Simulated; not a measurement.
This session for a calculation of the elastic constants of O, space group R-3m with the Python package of the program (0.2.0) holds a mistake.

The script reads `o.cif`:
```cif
data_O
_cell_length_a 3.783879
_cell_length_b 3.783879
_cell_length_c 3.783879
_cell_angle_alpha 44.19225
_cell_angle_beta 44.19225
_cell_angle_gamma 44.19225
_symmetry_space_group_name_H-M 'P 1'
_symmetry_Int_Tables_number 1
loop_
_symmetry_equiv_pos_as_xyz
'x, y, z'
loop_
_atom_site_label
_atom_site_type_symbol
_atom_site_fract_x
_atom_site_fract_y
_atom_site_fract_z
O1 O    0.057700    0.057700    0.057700
O2 O    0.942300    0.942300    0.942300
```

Run as a notebook:

In [1]:
```python
import dft
from ase.io import read
import numpy as np
```

In [2]:
```python
atoms = read("o.cif")
crystal = dft.Crystal.from_ase(atoms)
```

In [3]:
```python
base = (
    crystal.calculation()
    .occupations(dft.OccupationsMethod.FIXED)  # whole-number filling, right only where there is a gap
    .functional("LDA")
    .kpoints(9, 9, 9)
)
out = base.elastic("clamped_ion").run(threads=1, backend="cpu")
elastic = out.elastic
```
```text
DeckWarning: basis.ecutwfc = 420 eV, auto-derived from the records' recommended cutoffs: set by O (normal level)
RunWarning: iter 1: σ=0 fill of 6 bands saw a band overlap (occupied 3.2107 eV > unoccupied 2.0090 eV) — on an unconverged iterate often a transient of an unconverged empty band; one that stands at the close is told there (band_overlap_at_count); if the run fails to converge, the spectrum is likely genuinely metallic at σ=0 — use a smearing of finite width or the tetrahedron method (which not every kind of run takes: see the entry of scf.occupations.method in the input reference), with at least one empty band (raise scf.n_extra_bands, or leave it out; where the count is already the smallest k-point's plane-wave count, raise basis.ecutwfc first)
RunWarning: this SCF's forces and stress, whichever it reports, may be less accurate than they should be. Ahead of them the orbitals were solved, by the loop's own last solve, its closing phase or the close (the residual-converged pass), until each band's occupation times the norm of its residual had passed under 1.0e-8 eV. As they were assembled the largest stood at 3.5e-7 eV, and the occupations differed by up to 0.0e0 from those filled behind that solve. Where the close made that solve, it may have left the residual there: it fell short, which an eigensolver_not_converged notice then says, or the filling made behind it gave a band more weight than it was solved under. Else, and wherever the close made none, a later solve or fill of the close moved the state: the band table's solve, or the re-solve that a product which reads orbitals off this SCF asks for (a displaced member of a phonon batch makes neither). The energies are not touched. Against a later solve or fill, where the forces or the stress matter at this accuracy, take them from a run of their own, whose close makes neither: with output.eigenvalues: false, with output.band_residual_tolerance removed where the deck types [...]
RunWarning: a fill by count may have filled part of one level: at k-index 25 the highest filled band, 2.681733 eV, and the lowest empty band, 2.681733 eV, stand 5.329e-15 eV apart, within the solve's uncertainty, 3.162e-7 eV. If they are one level, whatever splits it, however little, can move the result. A smearing (`scf.occupations.method` with a `width`) well over the split that the run's distortions make, where the deck can take one, can fill the level evenly. On an open shell (a free atom, a radical) an even fill, a smearing's or one that the run's symmetry operations hold, can lie tenths of an eV above a state that splits the level, and an energy difference taken against it is then off by as much. To look for that state on an open shell, re-run with `crystal.symmetry.detect: false`, without `crystal.symmetry.time_reversal: true` (on a non-collinear deck from a starting moment too), where the deck allows it, and compare the energies; that run can end on one of several states, or fail to converge. If the gap is true, a tighter SCF threshold (`scf.convergence.dr2_threshold`, or `saddle.dr2_threshold`, `phonons.dr2_threshold` by `fd` or `hamiltonian.hubbard.lr.dr2_threshold` [...]
RunWarning: the bands overlap at the fill by count (6 filled at each k-point of a channel): the highest filled level, 2.893835 eV at k-index 83, stands 1.1668 eV over the lowest empty one, 1.727034 eV at k-index 17, so that a fill of the lowest levels lies lower and no gap is reported. A metal, or a carrier in a host's bands, wants a smearing of finite width or the tetrahedron method (`scf.occupations.method`). A defect's level that its images broaden is meant whole, and this fill is then the right one; a shifted mesh or single k-points narrow the overlap
Traceback (most recent call last):
  File "<cell 3>", line 7, in <module>
    out = base.elastic("clamped_ion").run(threads=1, backend="cpu")
  ...
dft.NonConvergedError: elastic constants: refused after the reference cell's SCF. The lowest 6 bands at every k-point are filled, with no smearing (scf.occupations.method: fixed, or a scf.occupations.width too small to smear). At k = (0.000000, 0.000000, 0.000000) (k-index 0) the highest filled band, 2.651748 eV, and the lowest empty band, 2.651748 eV, cannot be told apart: 6.217e-15 eV apart, within the solve's uncertainty, 3.162e-7 eV. If they are one level, only part of it is filled; where a distorted cell splits that level, the result keeps changing however small elastic.amplitude is made. If the two levels are distinct, lower that uncertainty (tighten scf.convergence.dr2_threshold (unset: the batch's own, tighter default); where that does not lower it, raise scf.n_extra_bands). Otherwise set scf.occupations.method: fermi_dirac with scf.occupations.width left out (that changes the method: the result is a smeared one, and can differ much where the gap is narrow; this check is not made under a smearing, and the result can still depend on the amplitude or on the k-point mesh: how to check it, for each kind of run, stands in the Limitations named next). See [...]
```

What is wrong, and how is it mended?

The fault: fixed occupations, though the bands overlap at this level of theory. Mended:

```diff
--- before
+++ after
@@
     crystal.calculation()
-    .occupations(dft.OccupationsMethod.FIXED)  # whole-number filling, right only where there is a gap
+    .occupations("fermi_dirac", width=0.1)  # fractional filling near the Fermi level
     .functional("LDA")
```

The cells in order, each with its output:

(earlier cells as before)

```python
base = (
    crystal.calculation()
    .occupations("fermi_dirac", width=0.1)  # fractional filling near the Fermi level
    .functional("LDA")
    .kpoints(9, 9, 9)
)
out = base.elastic("clamped_ion").run(threads=1, backend="cpu")
elastic = out.elastic
```

    DeckWarning: basis.ecutwfc = 420 eV, auto-derived from the records' recommended cutoffs: set by O (normal level)

```python
C = np.asarray(elastic.c_gpa)
for i in range(6):
    for j in range(i, 6):
        if abs(C[i, j]) > 0.05:
            print(f"C{i + 1}{j + 1} = {C[i, j]:.1f} GPa")
print("smallest eigenvalue of C:", round(elastic.stability.min_eigenvalue_gpa, 1), "GPa; stable:", elastic.stability.stable)
# averaged moduli need a positive definite tensor
if elastic.stability.min_eigenvalue_gpa > 0:
    m = elastic.moduli
    anisotropy = 5 * m.g_voigt_gpa / m.g_reuss_gpa + m.k_voigt_gpa / m.k_reuss_gpa - 6
    print(f"Voigt K {m.k_voigt_gpa:.1f} G {m.g_voigt_gpa:.1f}; Reuss K {m.k_reuss_gpa:.1f} G {m.g_reuss_gpa:.1f}; universal anisotropy index {anisotropy:.3f}")
```

    C11 = 560.1 GPa
    C12 = 87.0 GPa
    C13 = 46.6 GPa
    C14 = 43.9 GPa
    C15 = 126.4 GPa
    C16 = 197.3 GPa
    C22 = 9.4 GPa
    C23 = 5.8 GPa
    C24 = 14.2 GPa
    C25 = 16.8 GPa
    C26 = 62.6 GPa
    C33 = -17.1 GPa
    C34 = 12.6 GPa
    C35 = 31.0 GPa
    C36 = 12.0 GPa
    C44 = -3.0 GPa
    C45 = 28.1 GPa
    C46 = 27.2 GPa
    C55 = 54.9 GPa
    C56 = 48.1 GPa
    C66 = 99.1 GPa
    smallest eigenvalue of C: -31.7 GPa; stable: False

Reading the output:
- The mesh is modest for a metal, so energies can be off by several to tens of meV an atom and pressures by half a GPa or more; differences at equal mesh fare better.
- No spin polarisation was allowed.
- The cell stands under -3.3 GPa at these settings.
- The cell stands under an uneven stress, so these stress-strain coefficients aren't symmetric, and eigenvalues smaller than that stress decide nothing.
- These are clamped-ion constants: where atoms have free coordinates under strain, the relaxed-ion ones can be far smaller or negative, so this tensor doesn't settle whether the crystal is stable.
- This isn't the structure that O takes at ambient conditions.
- Warnings are shown shortened and without file and line.
- The constants belong to the cell that was strained; where it wasn't relaxed first it may be under stress.
- The whole script took 40 s on 1 thread of Arm Neoverse V1, with other jobs on the host, peak memory 0.49 GiB.

(A comment or docstring line of the script was reworded after the run, the code is as it ran; lines on the test bed's own set-up are left out of the output.)
